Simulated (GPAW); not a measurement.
Runs of GPAW 26.7.0 on CuI (Marshite). It takes space group F-43m (No. 216, cubic). The conventional cell has a = 6.063 Å, b = 6.063 Å, c = 6.063 Å, α = 90.00°, β = 90.00°, γ = 90.00°. Around I (site symmetry -43m) lie 4 Cu at 2.63 Å. Cu (site symmetry -43m) is surrounded by 4 I at 2.63 Å. 

| task | level | potentials or basis | k mesh | cutoff (eV) | band path | band points | hybrids on these orbitals | oneshot functional | gap on the mesh (eV) | pressure (GPa) | V0 of scaled cells (Å³/atom) | B0 (GPa) |
| --- | --- | --- | --- | --- | --- | --- | --- | --- | --- | --- | --- | --- |
| equation of state | PBEsol | PAW data sets generated in the run's folder for this functional, pw | 6 × 6 × 6 | 600 | - | - | - | - | - | - | 26.69 | 48 |
| equation of state | BP86 | PAW data sets generated in the run's folder for this functional, pw | 6 × 6 × 6 | 600 | - | - | - | - | - | - | (c) | 38 |
| band structure | LDA | PAW data sets generated in the run's folder for this functional, pw | 6 × 6 × 6 | 600 | GXWKGLUWLK,UX | 100 | - | - | 0.96 | (b) | - | - |
| one-shot levels of the hybrid HSE06 | LDA | the program's PAW data sets (release 1.2.1) made for this functional, pw | 5 × 5 × 5 | 500 | - | - | ["HSE06", "HSE03", "PBE0"] | HSE06 | (a) | -4.1 | - | - |

Alike in all rows: no spin polarisation; cell as given; smearing fermi-dirac 0.05 eV.

Question: Estimate the missing entries.

Answer: (a) 0.95; (b) -3.9; (c) 28.66.

Caveats: with these Cu and Au data sets, volumes or pressures lay over 1.5 % or 2 GPa off other programs in two to four cells of ten; the run has no spin polarisation (some runs); spin-orbit coupling is left out, which moves the levels of the heavy elements (some runs); the cutoff is short for stress and forces, so pressures can be off by a GPa or more (some runs); energy and the plain gap are those of the semilocal run (some runs); the hybrids' values are one shot on its orbitals and mesh (some runs).

A k mesh can miss the band edges, and the runs leave out spin-orbit coupling on I.

Runs at the PBE level aren't shown here.

Cost: 4 timed runs behind this (inputs of 2 atoms) needed 49 s to 8.9 min of wall time each, on one thread of Arm Neoverse V2. Among them: LDA band structure, 49 s; BP86 equation of state, 62 s; PBEsol equation of state, 62 s. The times give a sense of scale, and aren't a controlled comparison. The hosts were shared with other jobs, which can slow a run.
